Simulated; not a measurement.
# NbRh (P4/mmm): a series of runs

The runs below take NbRh through relaxation of cell and atoms, with revPBE, BLYP, r2SCAN.

All numbers are computed with an electronic-structure code; they aren't measurements. Logs are shortened: lines on timing, memory, paths and dates and some standing lists are left out, and cuts for length are marked.

## Step 1: The structure

Symmetry: P4/mmm, No. 123, tetragonal system. Conventional cell: a = 2.842 Å, b = 2.842 Å, c = 3.809 Å, α = 90.00°, β = 90.00°, γ = 90.00°. Rh (site symmetry 4/mmm) is surrounded by 8 Nb at 2.77 Å and 4 Rh at 2.84 Å. Around Nb (site symmetry 4/mmm) lie 8 Rh at 2.77 Å and 4 Nb at 2.84 Å.

## Step 2: Relaxation of cell and atoms, revPBE

Input file input.yaml:

```yaml
crystal:
  lattice:
    - [2.842, 0.0, 0.0]
    - [0.0, 2.842, 0.0]
    - [0.0, 0.0, 3.809]
  atoms:
    - { symbol: Rh, position: [0.5, 0.5, 0.5] }
    - { symbol: Nb, position: [0.0, 0.0, 0.0] }
hamiltonian:
  xc: revpbe
  pseudopotentials: { kind: paw }
kpoints:
  mp_grid: { grid: [9, 9, 7] }
scf:
  occupations: { method: fermi_dirac, width: 0.05 }
output:
  forces: true
  stress: true
  eigenvalues: true
relax:
  f_tol: 0.01
  max_steps: 40
  cell: { stress_tol: 0.05 }
```

Potentials or basis: built-in PAW.

The run is started by

```
> dft run input.yaml --threads 2 --pin off --max-ram 5632MiB --backend cpu --events-out ev --progress --plain --runs-dir out
```

What it wrote:

```text
Warning: RAYON_NUM_THREADS=2 ignored (pool sized by the plan → 2); use --threads N
Engine: dft, aarch64-unknown-linux-gnu
Pseudopotentials: kind: paw
Pseudopotential: Rh, paw, valence charge 17, recommended cutoff 420 eV (normal), Rh.paw
Pseudopotential: Nb, paw, valence charge 13, recommended cutoff 420 eV (normal), Nb.paw
Functional definition: revPBE
  parameter kappa = 1.245
  parameter beta = 0.06672455060314922
  exchange = pbe_x(kappa = kappa, mu = beta*pi^2/3)
  correlation = pbe_c(beta = beta)
Crystal: 2 atoms, lattice volume = 30.765 Å³
Basis set: ecut = 420 eV, 617 PW (Γ), exchange–correlation on 40×40×54 points (8 copies of the dense FFT grid, shifted against one another)
Bands: 19, of which v1, the nominal top of the filled ones, is band 15 counted from 1 (14 counted from 0)
Symmetry: 16 space group operations
Space group: P4/mmm (ITA 123), of the structure as read, at distance tolerance 3.1e-5 Å
k-points: 60 of 567
Non-local potential: Rh, projectors of the file, l = 0: 3, l = 1: 2, l = 2: 2, l = 3: 1
Non-local potential: Nb, projectors of the file, l = 0: 3, l = 1: 2, l = 2: 2, l = 3: 1
PAW form: soft (Blöchl's): semilocal exchange-correlation on the pseudo side does not see the compensation charge
PAW frozen core: Rh, regenerated for the run's functional, and the local potential with it (the file was generated under x = pbe(κ = 0.804, μ = 0.2195149727645171), c = pbe(β = 0.06672455060314922))
PAW frozen core: Nb, regenerated for the run's functional, and the local potential with it (the file was generated under x = pbe(κ = 0.804, μ = 0.2195149727645171), c = pbe(β = 0.06672455060314922))
PAW one-centre angular grid: Rh, 590 points (default); XC on 64 Gauss nodes
PAW one-centre angular grid: Nb, 590 points (default); XC on 64 Gauss nodes
Initial density: superposition of atomic densities (neutral atoms: chi_scale 0, normalization atom), corrected by the library's trained network
Initial wavefunctions: pseudopotential atomic-orbital guess
Functional: x = revpbe(κ = 1.245, μ = 0.2195149727645171), c = pbe(β = 0.06672455060314922)
SCF iter   1: F=—  HF=-10966.219679 eV  |F-HF|=—  |Δ(HF+E_count)|=         —  Δρ=1.18e-2  dr2=6.47e-2  ethr=1.77e-3  ⟨swp⟩=4.5  Hψ=4658  notcnv=0
preconditioner: auto → none  [metal: Δε(μ)=0.029 eV  Ē_g=5.304 eV  σ=0.050 eV  W_gap=0.15  n_scr=6 (ndim 8)  ℏωp=25.0 eV  f_vac=0.000  D(μ)=1.53/eV (n_scr^D=14)  sad-step TF]
SCF iter   2: F=—  HF=-10966.217090 eV  |F-HF|=—  |Δ(HF+E_count)|=   2.59e-3  Δρ=7.31e-3  dr2=2.92e-2  ethr=2.16e-4  ⟨swp⟩=1.1  Hψ=1626  notcnv=0
SCF iter   3: F=—  HF=-10966.214225 eV  |F-HF|=—  |Δ(HF+E_count)|=   2.86e-3  Δρ=1.45e-3  dr2=8.49e-4  ethr=9.73e-5  ⟨swp⟩=1.2  Hψ=1153  notcnv=0
SCF iter   4: F=—  HF=-10966.214133 eV  |F-HF|=—  |Δ(HF+E_count)|=   9.25e-5  Δρ=2.65e-4  dr2=1.14e-5  ethr=2.83e-6  ⟨swp⟩=2.0  Hψ=1461  notcnv=0
SCF iter   5: F=—  HF=-10966.214138 eV  |F-HF|=—  |Δ(HF+E_count)|=   5.50e-6  Δρ=7.19e-5  dr2=1.12e-6  ethr=3.81e-8  ⟨swp⟩=2.0  Hψ=1917  notcnv=0
SCF iter   6: F=-10966.214138 eV  HF=-10966.214138 eV  |F-HF|=2.25e-8  |Δ(HF+E_count)|=   8.32e-8  Δρ=1.37e-5  dr2=4.20e-8  ethr=3.33e-10  ⟨swp⟩=2.7  Hψ=4409  notcnv=0
SCF 1 converged in 6 iterations: F = -10966.214138 eV  dr2 = 4.20e-8
[... 51 lines left out ...]
SCF iter   6: F=-10966.256357 eV  HF=-10966.256357 eV  |F-HF|=3.64e-12  |Δ(HF+E_count)|=  3.64e-12  Δρ=4.12e-8  dr2=1.85e-13  ethr=1.00e-12  ⟨swp⟩=5.0  Hψ=4492  notcnv=0
SCF 5 converged in 6 iterations: F = -10966.256357 eV  dr2 = 1.85e-13
relax step   5: F+E_penalty+E_count = -10966.25635745 eV  Δ(F+E_penalty+E_count) = -6.349e-4 eV  max|allowed force component| = 1.018e-28 eV/Å  Δτ_max = 0.0000 Å  P = -0.004 GPa  Ω = 32.077 Å³  stress off target by 1.24e-2 GPa  SCF on the basis re-selected at this cell (its energy is not comparable with the rows above)  (6 SCF iters)
basis re-selected at this cell: Δ(F+E_penalty+E_count) = -6.349e-4 eV, ΔP = -0.004 GPa vs the last step (what re-selecting the basis moved, of the pressure what is left beyond the Pulay correction that the steps carried, after the strain that the cell walked since its last selection, with what the two solves' SCF thresholds leave and, on support functions, any second-order correction that the steps lacked; it is no measure of the basis error at this ecutwfc). This SCF's stress stands 1.24e-2 GPa from its target on what of the cell is left free (relax.cell.stress_tol is 5.00e-2 GPa) and its largest allowed force component is 1.02e-28 eV/Å (relax.f_tol is 1.00e-2 eV/Å): within both
SCF converged after 6 iterations
Free energy (F): -10966.256357 eV
Harris-Foulkes:  -10966.256357 eV  (|F-HF|=3.64e-12)
Internal energy: -10966.243817 eV  (E = F + TS)
E sigma→0 (E₀):  -10966.250087 eV
Entropy (-TS):   -0.012540 eV (-6.270 meV/atom)
Fermi energy:    19.692083 eV
--- Per-component energies (eV) ---
  E_band       = -175.087621
  E_kinetic    = 967.541724
  E_local      = -2441.669968  (includes V_loc(G=0)·N_el)
  E_nonlocal   = 471.854330
  E_hartree    = 848.240743
  E_xc         = -398.145658
  E_vxc        = -491.957942  (∫ρ·V_xc dr)
  E_paw        = -6669.879611  (= ΣΔE_a)
  E_vpaw       = -377.338167  (= ΣTr[D̂ρ^β])
  E_aug_tail   = 0.000906  (compensation charges beyond the density's cutoff)
  E_ewald      = -3744.049529
  E_core_change = -0.136755  (= ΣΔE_core)
  E_smearing   = -0.012540  (= −TS)
  E_closure    = -0.000000  (closes the sum)
  Σ components = -10966.256357   (vs F -10966.256357, Δ=0.00e0)
--- Forces (eV/Å), atoms counted from 1 ---
  atom   1  Rh    -0.00000000    -0.00000000     0.00000000
  atom   2  Nb     0.00000000     0.00000000     0.00000000
  max |Σ_I F_I| component: 2.00e-28 eV/Å
--- Stress (GPa, compression-positive) ---
        0.000570       0.000000       0.000000
        0.000000       0.000570       0.000000
        0.000000       0.000000      -0.012365
  P = ⅓ Tr σ = -0.0037 GPa (-0.037 kbar)
--- Band table (eV; the first three rows and the last of 60) ---
  k-point 0: bands = ["-58.6688", "-35.2108", "-26.6150", "-26.4354", "-26.4354", "-11.2830", "-10.7871", "-10.7871", "12.8360", "14.5345", "15.0158", "17.6201", "17.6201", "18.7518", "19.1106", "20.7816", "23.6504", "23.6504", "23.8340"]
  k-point 1: bands = ["-58.6688", "-35.2114", "-26.6134", "-26.4352", "-26.4352", "-11.2977", "-10.7881", "-10.7881", "13.1170", "14.6920", "15.1275", "17.7207", "17.7207", "18.5350", "19.1363", "20.4666", "23.1394", "23.2359", "23.2359"]
  k-point 2: bands = ["-58.6687", "-35.2127", "-26.6095", "-26.4348", "-26.4348", "-11.3305", "-10.7903", "-10.7903", "13.8910", "15.0842", "15.4342", "17.9828", "17.9828", "18.0041", "19.1959", "19.5457", "21.8526", "22.3911", "22.3911"]
  k-point 59: bands = ["-58.6371", "-35.0145", "-26.6108", "-26.6103", "-26.5762", "-11.5499", "-11.5489", "-11.1466", "15.7945", "16.1982", "16.5034", "16.5926", "17.9965", "18.1120", "18.7631", "20.3108", "22.3591", "24.9141", "27.9242"]
--- Relaxed structure (4 steps of the walk, 3 accepted, 1 SCFs on fresh bases) ---
  F+E_penalty+E_count = -10966.25635745 eV   max|allowed force component| = 1.018e-28 eV/Å   (the final SCF, on the basis selected at the relaxed cell)
  cell:  # Å, volume = 32.0773 Å³
    - [2.8688857759588817, -1.746806714445235e-34, 0.0]
    - [-1.746806714445235e-34, 2.8688857759588817, 0.0]
    - [0.0, 0.0, 3.897360824290176]
  atoms:
    - { symbol: Rh, position: [0.5000000000000001, 0.5000000000000001, 0.5000000000000001] }
    - { symbol: Nb, position: [-3.441278324715494e-36, -6.434446986835036e-86, 0.0] }
```

Run time: 5.7 s. Hardware: 2 threads of Arm Neoverse V2, shared host; peak memory 0.33 GiB.

Results:

| Quantity | Value |
| --- | --- |
| Free energy | -10966.2564 eV |
| Relaxed volume | 16.04 Å³/atom |
| Relaxed cell | a = 2.869 Å, b = 2.869 Å, c = 3.897 Å, α = 90.00°, β = 90.00°, γ = 90.00° |
| Space group after relaxing (to 0.05 Å) | P4/mmm (No. 123) |
| Energy gained by relaxing | 21.1 meV/atom |
| Ionic steps | 4 |
| Pressure after relaxing | 0.0 GPa |
| Band gap on the k mesh | none (metal or under the smearing width) |

Step by step:
```tsv
step	energy change (eV)	largest force (eV/Å)	volume (Å³)
1	0.0000	0.0000	30.77
2	-0.0415	0.0000	32.13
3	-0.0416	0.0000	32.08
4	-0.0422	0.0000	32.08
```

Final structure:
```
Rh Nb
1.0
     2.86889    0.00000    0.00000
     0.00000    2.86889    0.00000
     0.00000    0.00000    3.89736
Rh Nb
1 1
Cartesian
  1.4344 1.4344 1.9487
  0.0000 0.0000 0.0000
```

Caveat: the plane-wave basis is chosen anew once the cell has moved, so the energies of steps on either side of that aren't comparable; the PAW data sets come from PBE, with cores solved anew for the run's functional, which leaves a small shift of forces and pressure.

## Step 3: Relaxation of cell and atoms, BLYP

input.yaml, as its differences from that of step 2:

```diff
@@ -9,3 +9,3 @@
 hamiltonian:
-  xc: revpbe
+  xc: blyp
   pseudopotentials: { kind: paw }
@@ -19,2 +19,6 @@
   eigenvalues: true
+  write_density: true
+  write_potential: true
+  elf: true
+  volumetric_format: npy
 relax:
```

Potentials or basis: built-in PAW.

The run is started by

```
> dft run input.yaml --threads 2 --pin off --max-ram 5632MiB --backend cpu --events-out ev --progress --plain --runs-dir out
```

What it wrote:

```text
Warning: RAYON_NUM_THREADS=2 ignored (pool sized by the plan → 2); use --threads N
[... 4 set-up lines as earlier in the session ...]
Functional definition: BLYP
  parameter beta = 0.0042
  parameter a = 0.04918
  parameter b = 0.132
  parameter c = 0.2533
  parameter d = 0.349
  exchange = b88_x(beta = beta)
  correlation = lyp_c(a = a, b = b, c = c, d = d)
Crystal: 2 atoms, lattice volume = 30.765 Å³
Basis set: ecut = 420 eV, 617 PW (Γ), exchange–correlation on 40×40×54 points (8 copies of the dense FFT grid, shifted against one another)
Bands: 19, of which v1, the nominal top of the filled ones, is band 15 counted from 1 (14 counted from 0)
[... 2 set-up lines as earlier in the session ...]
k-points: 60 of 567
[... 4 set-up lines as earlier in the session ...]
[... 90 lines left out ...]
--- Per-component energies (eV) ---
  E_band       = -181.648860
  E_kinetic    = 967.648706
  E_local      = -2506.181160  (includes V_loc(G=0)·N_el)
  E_nonlocal   = 474.120406
  E_hartree    = 871.426092
  E_xc         = -391.195378
  E_vxc        = -482.643919  (∫ρ·V_xc dr)
  E_paw        = -6693.993202  (= ΣΔE_a)
  E_vpaw       = -377.445882  (= ΣTr[D̂ρ^β])
  E_aug_tail   = 0.000829  (compensation charges beyond the density's cutoff)
  E_ewald      = -3705.087636
  E_core_change = 0.174875  (= ΣΔE_core)
  E_smearing   = -0.013220  (= −TS)
  E_closure    = 0.000000  (closes the sum)
  Σ components = -10983.099688   (vs F -10983.099688, Δ=0.00e0)
--- Forces (eV/Å), atoms counted from 1 ---
  atom   1  Rh     0.00000000     0.00000000     0.00000000
  atom   2  Nb     0.00000000     0.00000000     0.00000000
  max |Σ_I F_I| component: 1.91e-29 eV/Å
--- Stress (GPa, compression-positive) ---
        0.013708       0.000000       0.000000
        0.000000       0.013708       0.000000
        0.000000       0.000000       0.038838
  P = ⅓ Tr σ = 0.0221 GPa (0.221 kbar)
--- Band table (eV; the first three rows and the last of 60) ---
  k-point 0: bands = ["-58.8336", "-35.6061", "-26.7770", "-26.6109", "-26.6109", "-11.6663", "-11.2089", "-11.2089", "12.8312", "14.5410", "14.9681", "17.4063", "17.4063", "18.4757", "18.8175", "20.4137", "23.1376", "23.1376", "23.3996"]
  k-point 1: bands = ["-58.8336", "-35.6066", "-26.7758", "-26.6108", "-26.6108", "-11.6785", "-11.2097", "-11.2097", "13.1030", "14.6892", "15.0748", "17.5029", "17.5029", "18.2756", "18.8422", "20.1239", "22.7543", "22.7543", "22.8453"]
  k-point 2: bands = ["-58.8335", "-35.6075", "-26.7728", "-26.6104", "-26.6104", "-11.7058", "-11.2115", "-11.2115", "13.8549", "15.0576", "15.3678", "17.7544", "17.7544", "17.7822", "18.8997", "19.2650", "21.5219", "21.9635", "21.9635"]
  k-point 59: bands = ["-58.8062", "-35.4332", "-26.7683", "-26.7679", "-26.7428", "-11.8988", "-11.8979", "-11.5419", "15.7171", "16.1270", "16.3622", "16.4800", "17.8256", "17.9449", "18.5259", "19.9868", "21.9257", "24.3385", "27.3498"]
--- Relaxed structure (5 steps of the walk, 5 accepted, 1 SCFs on fresh bases) ---
  F+E_penalty+E_count = -10983.09968800 eV   max|allowed force component| = 9.368e-30 eV/Å   (the final SCF, on the basis selected at the relaxed cell)
  cell:  # Å, volume = 33.0994 Å³
    - [2.8982008811099376, -3.0603234821433124e-34, 0.0]
    - [-3.4970251607546205e-34, 2.8982008811099376, 0.0]
    - [0.0, 0.0, 3.940608253823563]
  atoms:
    - { symbol: Rh, position: [0.5, 0.5, 0.5] }
    - { symbol: Nb, position: [-5.147557589468029e-85, 1.6412250471720043e-35, 0.0] }
```

rho_z.tsv:

```text
# z_ang	rho[e/angstrom^3]
# format = dft-planar-average/11
# lattice	2.898200881	-0.000000000	0.000000000
# lattice	-0.000000000	2.898200881	0.000000000
# lattice	0.000000000	0.000000000	3.940608254
# sites	2
# site	45	1.449100441	1.449100441	1.970304127
# site	41	-0.000000000	0.000000000	0.000000000
0.000000	1.183310e0
0.145948	1.151112e0
0.291897	1.040821e0
0.437845	8.492975e-1
0.583794	6.282823e-1
0.729742	4.508828e-1
[... 19 lines left out ...]
3.648711	1.040821e0
3.794660	1.151112e0
```

v_z.tsv:

```text
# z_ang	v_es[eV]	v_tot[eV]
# format = dft-planar-average/11
# xc	blyp
# density_cutoff_ev	1680
# datasets	Rh=:simpson_from_first_knot:soft:shift=-227136	Nb=:simpson_from_first_knot:soft:shift=-117014
# lattice	2.898200881	-0.000000000	0.000000000
# lattice	-0.000000000	2.898200881	0.000000000
# lattice	0.000000000	0.000000000	3.940608254
# sites	2
# site	45	1.449100441	1.449100441	1.970304127
# site	41	-0.000000000	0.000000000	0.000000000
0.000000	-1.118916e0	-1.464460e1
0.145948	-3.230354e-1	-1.373923e1
0.291897	1.908596e0	-1.113590e1
0.437845	5.160432e0	-7.242567e0
0.583794	8.847059e0	-2.767931e0
0.729742	1.227486e1	1.396727e0
[... 19 lines left out ...]
3.648711	1.908596e0	-1.113590e1
3.794660	-3.230354e-1	-1.373923e1
```

Wall time 7.3 s (2 threads of Arm Neoverse V2, shared host); peak memory 0.33 GiB.

Results:

```
Free energy                            : -10983.0997 eV
Relaxed volume                         : 16.55 Å³/atom
Relaxed cell                           : a = 2.898 Å, b = 2.898 Å, c = 3.941 Å, α = 90.00°, β = 90.00°, γ = 90.00°
Space group after relaxing (to 0.05 Å) : P4/mmm (No. 123)
Energy gained by relaxing              : 60.5 meV/atom
Ionic steps                            : 6
Pressure after relaxing                : 0.0 GPa
Band gap on the k mesh                 : none (metal or under the smearing width)
```

Step by step:
```csv
step,energy change (eV),largest force (eV/Å),volume (Å³)
1,0.0000,0.0000,30.77
2,-0.0781,0.0000,34.66
3,-0.1192,0.0000,33.28
4,-0.1200,0.0000,33.08
5,-0.1200,0.0000,33.10
6,-0.1210,0.0000,33.10
```

Final structure:
```yaml
crystal:
  lattice:
    - [2.89820, 0.00000, 0.00000]
    - [0.00000, 2.89820, 0.00000]
    - [0.00000, 0.00000, 3.94061]
  atoms:
    - { symbol: Rh, position: [0.50000, 0.50000, 0.50000] }
    - { symbol: Nb, position: [0.00000, 0.00000, 0.00000] }
```

Caveat: the plane-wave basis is chosen anew once the cell has moved, so the energies of steps on either side of that aren't comparable; the PAW data sets come from PBE, with cores solved anew for the run's functional, which leaves a small shift of forces and pressure. BLYP gives volumes clearly too large for solids.

## Step 4: Relaxation of cell and atoms, r2SCAN

input.yaml, as its differences from that of step 3:

```diff
@@ -9,3 +9,3 @@
 hamiltonian:
-  xc: blyp
+  xc: r2scan
   pseudopotentials: { kind: paw }
@@ -19,6 +19,2 @@
   eigenvalues: true
-  write_density: true
-  write_potential: true
-  elf: true
-  volumetric_format: npy
 relax:
```

The run is started by

```
> dft run input.yaml --threads 2 --pin off --max-ram 5632MiB --backend cpu --events-out ev --progress --plain --runs-dir out
```

It took 17 s on 2 threads of Arm Neoverse V2, shared host; peak memory 0.42 GiB.

The run converged. Its results:

* Free energy: -10979.8133 eV
* Relaxed volume: 15.60 Å³/atom
* Relaxed cell: a = 2.842 Å, b = 2.842 Å, c = 3.862 Å, α = 90.00°, β = 90.00°, γ = 90.00°
* Space group after relaxing (to 0.05 Å): P4/mmm (No. 123)
* Energy gained by relaxing: 4.0 meV/atom
* Ionic steps: 5
* Pressure after relaxing: 0.0 GPa
* Band gap on the k mesh: none (metal or under the smearing width)

The path:
| step | energy change (eV) | largest force (eV/Å) | volume (Å³) |
| --- | --- | --- | --- |
| 1 | 0.0000 | 0.0000 | 30.77 |
| 2 | -0.0076 | 0.0000 | 31.19 |
| 3 | -0.0077 | 0.0000 | 31.24 |
| 4 | -0.0078 | 0.0000 | 31.20 |
| 5 | -0.0080 | 0.0000 | 31.20 |

Final structure:
```yaml
crystal:
  lattice:
    - [2.84240, 0.00000, 0.00000]
    - [0.00000, 2.84240, 0.00000]
    - [0.00000, 0.00000, 3.86200]
  atoms:
    - { symbol: Rh, position: [0.50000, 0.50000, 0.50000] }
    - { symbol: Nb, position: [0.00000, 0.00000, 0.00000] }
```

Levels at points of the mesh, in eV from the Fermi level:
| k point | band 13 | band 14 | band 15 | band 16 | band 17 | band 18 |
| --- | --- | --- | --- | --- | --- | --- |
| (0.00, 0.00, 0.00) | -2.26 | -1.03 | -0.68 | 1.24 | 4.31 | 4.31 |

Caveat: the plane-wave basis is chosen anew once the cell has moved, so the energies of steps on either side of that aren't comparable; the PAW data sets come from PBE, with cores solved anew for the run's functional, which leaves a small shift of forces and pressure.

## Step 5: The runs side by side

| level | cutoff (eV) | gap on the mesh (eV) | pressure (GPa) | relaxed volume (Å³/atom) |
| --- | --- | --- | --- | --- |
| revPBE | 420 | none | 0.0 | 16.04 |
| BLYP | 420 | none | 0.0 | 16.55 |
| r2SCAN | 500 | none | 0.0 | 15.60 |

Alike in all rows: task relaxation of cell and atoms; potentials or basis built-in PAW; no spin polarisation; cell relaxed; k mesh 9 × 9 × 7; smearing fermi-dirac 0.05 eV.

Caveats: the plane-wave basis is chosen anew once the cell has moved, so the energies of steps on either side of that aren't comparable; the PAW data sets come from PBE, with cores solved anew for the run's functional, which leaves a small shift of forces and pressure.

Total energies depend on the potentials used, so only differences within one code and one set of settings carry meaning.
